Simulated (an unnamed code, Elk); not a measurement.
## Fe: levels along high-symmetry lines

```
CELL_PARAMETERS angstrom
0.00000 1.94174 1.96511
1.49844 0.00000 1.96511
1.49844 1.94174 0.00000
ATOMIC_POSITIONS crystal
Fe 0.00000 0.00000 0.00000
```

Structure from Materials Project entry mp-1271068 (possibly hypothetical), not relaxed further.

Runs of this kind can end on a higher state of the open shell or of the magnetic order, so this needn't be the ground state of the method.

Theory: DFT, PBE, all-electron APW+lo, Dirac cores, scalar-relativistic bands (Elk 11.2.3 with local patches).

Numerical set-up: a Γ-centred 14×14×14 k mesh, Fermi–Dirac smearing of 0.0272 eV, R·Kmax = 8 on the mean sphere radius, lmax = 10, spin-polarised from start moments Fe up, ending with a cell moment of 2.19 μB; the unnamed code's LAPW agrees with Elk's plain run of this crystal in finding no gap and within 0.2 μB a magnetic atom in the moment (where the two part, Elk's levels and gaps are left out).

Points in fractions of the reciprocal vectors of this cell: Γ (0, 0, 0), Y (0.5, 0, 0.5), C0 (0.5, 0.246, 0.746), A0 (0.5, 0.754, 0.254), Z (0.5, 0.5, 0), B0 (0.926, 0.5, 0.426), D0 (0.074, 0.5, 0.574), T (0, 0.5, 0.5), G0 (0.076, 0.576, 0.5). The path joins them by straight lines in the order Γ–Y–C0–A0–Z–B0–D0–T–G0; legs that retrace an earlier one aren't tabulated. Energies are in eV from the Fermi level.

Is there a gap?

none: bands cross the Fermi level, a metal.

List the levels between -5 and 5 eV at the symmetry points.


Γ spin-up: -2.42, -2.33, -1.99, -1.29, -0.91
Γ spin-down: -0.61, -0.46, 0.05, 1.32, 1.92
Y spin-up: -4.95, -3.69, -0.74, -0.70, 0.52, 1.01
Y spin-down: -3.59, -2.06, 1.19, 1.89, 2.05, 2.64
C0 spin-up: -3.41, -3.18, -3.08, -1.00, -0.66
C0 spin-down: -1.98, -1.79, -1.72, 1.85, 2.10
A0 spin-up: -3.41, -3.18, -3.08, -1.00, -0.66
A0 spin-down: -1.98, -1.79, -1.72, 1.85, 2.10
Z spin-up: -4.95, -3.71, -0.71, -0.65, 0.44, 0.79
Z spin-down: -3.62, -2.12, 0.96, 1.96, 2.11, 2.62
B0 spin-up: -4.81, -4.62, -0.16, -0.08, 0.16
B0 spin-down: -2.99, -2.82, 1.92, 2.06, 2.31
D0 spin-up: -4.81, -4.62, -0.16, -0.08, 0.16
D0 spin-down: -2.99, -2.82, 1.92, 2.06, 2.31
T spin-up: -4.92, -4.73, 0.02, 0.15, 0.26
T spin-down: -3.11, -2.91, 2.29, 2.29, 2.36
G0 spin-up: -4.81, -4.61, -0.19, -0.17, 0.27
G0 spin-down: -2.99, -2.81, 1.85, 2.04, 2.37

Wall times: unnamed code, 2.4 min on one thread of Arm Neoverse V1; time covers all that its run computed. The hosts were shared, and the unnamed code was a development build.
